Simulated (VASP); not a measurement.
# HBr (Cmc2_1) in VASP: single point with PBE+D3(BJ)

Aim: the single point of HBr with PBE+D3(BJ).

Everything below comes from runs of VASP 6.6.1. Logs are shortened: lines on timing, memory, paths and dates and some standing lists are left out, and cuts for length are marked.

## 1. Starting point

It takes space group Cmc2_1 (No. 36, orthorhombic). Conventional cell: a = 6.120 Å, b = 5.440 Å, c = 5.614 Å, α = 90.00°, β = 90.00°, γ = 90.00°. Around H (site symmetry m) lie 1 Br at 1.38 Å. Br (site symmetry m) is surrounded by 1 H at 1.38 Å.

## 2. Single point, PBE+D3(BJ)

The input, INCAR:

```
  ALGO = Normal
  EDIFF = 1E-6
  ENCUT = 520
  GGA = PE
  ISIF = 2
  ISMEAR = 0
  IVDW = 12
  LASPH = T
  LCHARG = T
  LELF = T
  LREAL = F
  LVHAR = T
  LWAVE = F
  NBANDS = 16
  NELM = 100
  PREC = Accurate
  SIGMA = 0.1
```

The input, KPOINTS:

```
k-points
0
Gamma
  4 4 4
```

The input, POSCAR:

```
HBr
1.0
    3.0600000000     -2.7200000000      0.0000000000
    3.0600000000      2.7200000000      0.0000000000
    0.0000000000      0.0000000000      5.6140000000
H Br
2 2
Direct
    0.9250000000      0.0750000000      0.8210000000
    0.0750000000      0.9250000000      0.3210000000
    0.7500000000      0.2500000000      0.0000000000
    0.2500000000      0.7500000000      0.5000000000
```

Potentials or basis: VASP PAW PBE potentials, release 64 (H, Br).

Command:

```
$ cat potpaw_PBE.64/H/POTCAR potpaw_PBE.64/Br/POTCAR > POTCAR
$ mpirun -np 1 vasp_std > vasp.out
```

OUTCAR:

```text
EDIFF = 1E-6
   ENCUT = 520
   GGA = PE
   ISIF = 2
   ISMEAR = 0
   IVDW = 12
   LASPH = T
   LREAL = F
   NELM = 100
   PREC = Accurate
 IVDW          = 12

 ion  position               nearest neighbor table
   1  0.925  0.075  0.821-   3 1.38
   2  0.075  0.925  0.321-   4 1.38
   3  0.750  0.250  0.000-   1 1.38
   4  0.250  0.750  0.500-   2 1.38

  LATTYP: Found a base centered orthorhombic cell.
 ALAT       =     5.4400000000
 B/A-ratio  =     1.1250000000
 C/A-ratio  =     1.0319852941

  Lattice vectors:

 A1 = (  -3.0600000000,  -2.7200000000,   0.0000000000)
 A2 = (   3.0600000000,  -2.7200000000,   0.0000000000)
 A3 = (   0.0000000000,   0.0000000000,   5.6140000000)

Analysis of symmetry for initial positions (statically):
=====================================================================
 Subroutine PRICEL returns:
 Original cell was already a primitive cell.

 Routine SETGRP: Setting up the symmetry group for a
 base centered orthorhombic supercell.

 Subroutine GETGRP returns: Found  4 space group operations
 (whereof  2 operations were pure point group operations)
 out of a pool of  8 trial point group operations.

The static configuration has the point symmetry C_1h.
 The point group associated with its full space group is C_2v.

Analysis of symmetry for dynamics (positions and initial velocities):
=====================================================================
 Subroutine PRICEL returns:
 Original cell was already a primitive cell.

 Routine SETGRP: Setting up the symmetry group for a
 base centered orthorhombic supercell.

 Subroutine GETGRP returns: Found  4 space group operations
 (whereof  2 operations were pure point group operations)
 out of a pool of  8 trial point group operations.

The dynamic configuration has the point symmetry C_1h.
 The point group associated with its full space group is C_2v.

 Subroutine INISYM returns: Found  4 space group operations
 (whereof  2 operations are pure point group operations),
 and found     1 'primitive' translations

----------------------------------------------------------------------------------------

                                     Primitive cell

  volume of cell :      93.4529

  direct lattice vectors                    reciprocal lattice vectors
     3.060000000 -2.720000000  0.000000000     0.163398693 -0.183823529  0.000000000
     3.060000000  2.720000000  0.000000000     0.163398693  0.183823529  0.000000000
     0.000000000  0.000000000  5.614000000     0.000000000  0.000000000  0.178126113

  length of vectors
     4.094142157  4.094142157  5.614000000     0.245947602  0.245947602  0.178126113

  position of ions in fractional coordinates (direct lattice)
     0.925000000  0.075000000  0.821000000
     0.075000000  0.925000000  0.321000000
     0.750000000  0.250000000  0.000000000
     0.250000000  0.750000000  0.500000000

  ion indices of the primitive-cell ions
   primitive index   ion index
                 1           1
                 2           2
                 3           3
                 4           4

----------------------------------------------------------------------------------------

 KPOINTS: k-points

Automatic generation of k-mesh.
 Grid dimensions read from file:
 generate k-points for:    4    4    4

 Generating k-lattice:

  Cartesian coordinates                     Fractional coordinates (reciprocal lattice)
     0.040849673 -0.045955882  0.000000000     0.250000000 -0.000000000  0.000000000
     0.040849673  0.045955882  0.000000000    -0.000000000  0.250000000  0.000000000
     0.000000000  0.000000000  0.044531528     0.000000000  0.000000000  0.250000000

  Length of vectors
     0.061486900  0.061486900  0.044531528

  Shift w.r.t. Gamma in fractional coordinates (k-lattice)
     0.000000000  0.000000000  0.000000000

 Subroutine IBZKPT returns following result:
 ===========================================

 Found     21 irreducible k-points:

 Following reciprocal coordinates:
            Coordinates               Weight
  0.000000  0.000000  0.000000      1.000000
  0.250000 -0.000000  0.000000      4.000000
  0.500000 -0.000000  0.000000      2.000000
  0.250000  0.250000  0.000000      2.000000
  0.500000  0.250000  0.000000      4.000000
 -0.250000  0.250000  0.000000      2.000000
[... 13 lines left out ...]
 -0.250000  0.250000  0.500000      2.000000
  0.500000  0.500000  0.500000      1.000000
   k-points           NKPTS =     21   k-points in BZ     NKDIM =     21   number of bands    NBANDS=     16
   number of dos      NEDOS =    301   number of ions     NIONS =      4
   total plane-waves  NPLWV =  37800
   dimension x,y,z NGX =    30 NGY =   30 NGZ =   42
   dimension x,y,z NGXF=    60 NGYF=   60 NGZF=   84
   ions per type =               2   2
   NGX,Y,Z   is equivalent  to a cutoff of  12.18, 12.18, 12.44 a.u.
   NGXF,Y,Z  is equivalent  to a cutoff of  24.36, 24.36, 24.87 a.u.
 SYSTEM =  unknown system
   PREC   = accura    normal or accurate (medium, high low for compatibility)
   ISTART =      0    job   : 0-new  1-cont  2-samecut
   ICHARG =      2    charge: 1-file 2-atom 10-const
   ISPIN  =      1    spin polarized calculation?
   LNONCOLLINEAR =      F non collinear calculations
   LSORBIT =      F    spin-orbit coupling
   LASPH  =      T    aspherical Exc in radial PAW
   ENCUT  =  520.0 eV  38.22 Ry    6.18 a.u.   7.61  7.61 10.44*2*pi/ulx,y,z
   NELM   =    100;   NELMIN=  2; NELMDL= -5     # of ELM steps
   EDIFF  = 0.1E-05   stopping-criterion for ELM
   LREAL  =      F    real-space projection
   EDIFFG = 0.1E-04   stopping-criterion for IOM
   NSW    =      0    number of steps for IOM
   IBRION =     -1    ionic relax: 0-MD 1-quasi-New 2-CG
   NFREE  =      0    steps in history (QN), initial steepest desc. (CG)
   ISIF   =      2    stress and relaxation
   ISYM   =      2    0-nonsym 1-usesym 2-fastsym
   POTIM  = 0.5000    time-step for ionic-motion
   TEBEG  =    0.0;   TEEND  =   0.0 temperature during run
   PSTRESS=    0.0 pullay stress
   NELECT =      16.0000    total number of electrons
   NUPDOWN=      -1.0000    fix difference up-down
   EMIN   =  10.00;   EMAX   =-10.00  energy-range for DOS
   EFERMI =   0.00;   METHOD = LEGACY
   ISMEAR =     0;   SIGMA  =   0.10  broadening in eV -4-tet -1-fermi 0-gaus
   EFERMI_NEDOS =   21; number of points for ismear=-14 and -15
   IALGO  =     38    algorithm
   IMIX   =      4    mixing-type and parameters
     AMIX     =   0.40;   BMIX     =  1.00
     AMIX_MAG =   1.60;   BMIX_MAG =  1.00
  volume/ion in A,a.u.               =      23.36       157.66
  Fermi-wavevector in a.u.,A,eV,Ry     =   0.909042  1.717840 11.243273  0.826357
  Thomas-Fermi vector in A             =   2.033040
   LORBIT       =      0    0 simple, 1 ext, 2 COOP (PROOUT), +10 PAW based schemes
   GGA     = PE    functional components
   LHFCALC =     F    Hartree Fock is set to
   AEXX    =    0.0000 exact exchange contribution
   IVDW    =    12    specifies the selected vdW correction
   LEPSILON=     F    determine dielectric tensor
   LRPA    =     F    only Hartree local field effects (RPA)
 non-spin polarized calculation
 Gauss-broadening in eV      SIGMA  =   0.10
  energy-cutoff  :      520.00
  volume of cell :       93.45
 maximum number of plane-waves:      2537
   NGX = 15   NGY = 15   NGZ = 21

 number of electron      15.9999996 magnetization

 Free energy of the ion-electron system (eV)
  ---------------------------------------------------
  ext. energy  EPLUGINS =         0.00000000
  ---------------------------------------------------
  free energy    TOTEN  =       -10.89123528 eV

  energy without entropy =      -10.89123528  energy(sigma->0) =      -10.89123528

 E-fermi :  -1.5035     XC(G=0):  -7.0952

 val. band max:       -1.9938949954   @ k =   0.0000   0.0000   0.0000
 cond. band min:       2.7759773954   @ k =   0.0000   0.0000   0.0000
 fundamental gap:      4.7698723908
 Fermi energy:        -1.5035032977

 k-point     1 :       0.0000    0.0000    0.0000
  band No.  band energies     occupation
      1     -16.3072      2.00000
      2     -15.7614      2.00000
      3      -6.8953      2.00000
      4      -6.1194      2.00000
      5      -2.6445      2.00000
      6      -2.5064      2.00000
[... 8 lines left out ...]
     15       9.7869      0.00000
     16      10.3542      0.00000

 k-point     2 :       0.2500   -0.0000    0.0000
  band No.  band energies     occupation
      1     -16.2076      2.00000
      2     -15.7862      2.00000
      3      -6.8190      2.00000
      4      -6.1959      2.00000
      5      -3.0588      2.00000
      6      -2.8983      2.00000
[... 8 lines left out ...]
     15       9.3319      0.00000
     16       9.7382      0.00000

 k-point     3 :       0.5000   -0.0000    0.0000
  band No.  band energies     occupation
      1     -16.0707      2.00000
      2     -15.8473      2.00000
      3      -6.7580      2.00000
      4      -6.2626      2.00000
      5      -3.4575      2.00000
      6      -3.2723      2.00000
[... 8 lines left out ...]
     15       8.7301      0.00000
     16       9.1625      0.00000

 k-point     4 :       0.2500    0.2500    0.0000
  band No.  band energies     occupation
      1     -16.1650      2.00000
      2     -15.7509      2.00000
      3      -6.7248      2.00000
      4      -6.3752      2.00000
      5      -3.1014      2.00000
      6      -2.7659      2.00000
[... 8 lines left out ...]
     15       9.3854      0.00000
     16      10.4251      0.00000
[... 267 lines left out ...]
 k-point    19 :       0.5000    0.2500    0.5000
  band No.  band energies     occupation
      1     -15.9180      2.00000
      2     -15.9180      2.00000
      3      -6.6195      2.00000
      4      -6.6195      2.00000
      5      -3.2566      2.00000
      6      -3.2566      2.00000
[... 8 lines left out ...]
     15       9.5870      0.00000
     16       9.5870      0.00000

 k-point    20 :      -0.2500    0.2500    0.5000
  band No.  band energies     occupation
      1     -15.9575      2.00000
      2     -15.9575      2.00000
      3      -6.6407      2.00000
      4      -6.6407      2.00000
      5      -2.8333      2.00000
      6      -2.8333      2.00000
[... 8 lines left out ...]
     15       9.6865      0.00000
     16       9.6865      0.00000

 k-point    21 :       0.5000    0.5000    0.5000
  band No.  band energies     occupation
      1     -15.8790      2.00000
      2     -15.8790      2.00000
      3      -6.5638      2.00000
      4      -6.5638      2.00000
      5      -3.3263      2.00000
      6      -3.3263      2.00000
[... 8 lines left out ...]
     15       9.2738      0.00000
     16       9.2738      0.00000

------------------------ aborting loop because EDIFF is reached ----------------------------------------

 Edisp (eV)   -0.42503

 E8    (eV) :    -0.1540

  FORCE on cell =-STRESS in cart. coord.  units (eV):
  Direction    XX          YY          ZZ          XY          YZ          ZX
  --------------------------------------------------------------------------------------
  -------------------------------------------------------------------------------------
  Total       0.05282     2.15639     2.34869     0.00000     0.00000     0.00000
  in kB       0.90559    36.96968    40.26640     0.00000     0.00000     0.00000
  external pressure =       26.05 kB  Pullay stress =        0.00 kB

 VOLUME and BASIS-vectors are now :
 -----------------------------------------------------------------------------
  energy-cutoff  :      520.00
  volume of cell :       93.45
      direct lattice vectors                 reciprocal lattice vectors
     3.060000000 -2.720000000  0.000000000     0.163398693 -0.183823529  0.000000000
     3.060000000  2.720000000  0.000000000     0.163398693  0.183823529  0.000000000
     0.000000000  0.000000000  5.614000000     0.000000000  0.000000000  0.178126113

 POSITION                                       TOTAL-FORCE (eV/Angst)
 -----------------------------------------------------------------------------------
      3.06000     -2.31200      4.60909         0.000000     -1.184782     -1.235571
      3.06000      2.31200      1.80209         0.000000      1.184782     -1.235571
      3.06000     -1.36000      0.00000         0.000000      1.186664      1.235571
      3.06000      1.36000      2.80700         0.000000     -1.186664      1.235571
 -----------------------------------------------------------------------------------
    total drift:                               -0.000000      0.000000     -0.000314

  FREE ENERGIE OF THE ION-ELECTRON SYSTEM (eV)
  ---------------------------------------------------
  free  energy   TOTEN  =       -11.3162674900 eV

  energy  without entropy=      -11.3162674900  energy(sigma->0) =      -11.31626749
```

Wall time 32 s (1 thread of Intel Xeon Platinum 8259CL at 2.50GHz (Skylake/Cascade Lake), shared host); peak memory 0.2 GiB.

What came out:

| Item | Value |
| --- | --- |
| Free energy | -11.3163 eV |
| Pressure | 2.6 GPa |
| Largest force | 1.713 eV/Å |
| Band gap on the k mesh | 4.77 eV, direct |
| Dispersion energy per atom | -0.106 eV |

Forces on the atoms (eV/Å):
```
H    0.000 -1.185 -1.236
H    0.000  1.185 -1.236
Br   0.000  1.187  1.236
Br   0.000 -1.187  1.236
```

Caveat: forces of over 1 eV/Å show positions far from the minimum, so gaps and moduli don't describe the material at rest.
